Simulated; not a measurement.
Wanted: the native input for a run.

```yaml
Task: single point
Functional: PBE
Potentials_or_basis: built-in PAW
Cutoff: "420 eV (not typed: the program's choice for these potentials)"
k_mesh: 9 × 9 × 8
Occupations: fermi-dirac, width 0.05 eV
Spin: no spin polarisation
```

The system is TiRh.

```
Rh Ti
1.0
     2.98800    0.00000    0.00000
     0.00000    2.98800    0.00000
     0.00000    0.00000    3.35000
Rh Ti
1 1
Direct
  0.00000 0.00000 0.00000
  0.50000 0.50000 0.50000
```

These files were run (other wordings do the same):

input.yaml

```yaml
crystal:
  lattice:
    - [2.988, 0.0, 0.0]
    - [0.0, 2.988, 0.0]
    - [0.0, 0.0, 3.35]
  atoms:
    - { symbol: Rh, position: [0.0, 0.0, 0.0] }
    - { symbol: Ti, position: [0.5, 0.5, 0.5] }
hamiltonian:
  xc: pbe
  pseudopotentials: { kind: paw }
kpoints:
  mp_grid: { grid: [9, 9, 8] }
scf:
  occupations: { method: fermi_dirac, width: 0.05 }
output:
  forces: true
  stress: true
  eigenvalues: true
  write_density: true
  write_potential: true
  elf: true
  volumetric_format: npy
```

Potentials or basis: built-in PAW.

Launch:

```bash
$ dft run input.yaml --threads 2 --pin off --max-ram 5120MiB --backend cpu --events-out ev --progress --plain --runs-dir out
```

Results of the run:

```
Pressure               : 0.5 GPa
Band gap on the k mesh : none (metal or under the smearing width)
```

Wall time 2.2 s on 2 threads of Intel(R) Xeon(R) Processor @ 2.70GHz (shared host), peak memory 0.37 GiB.
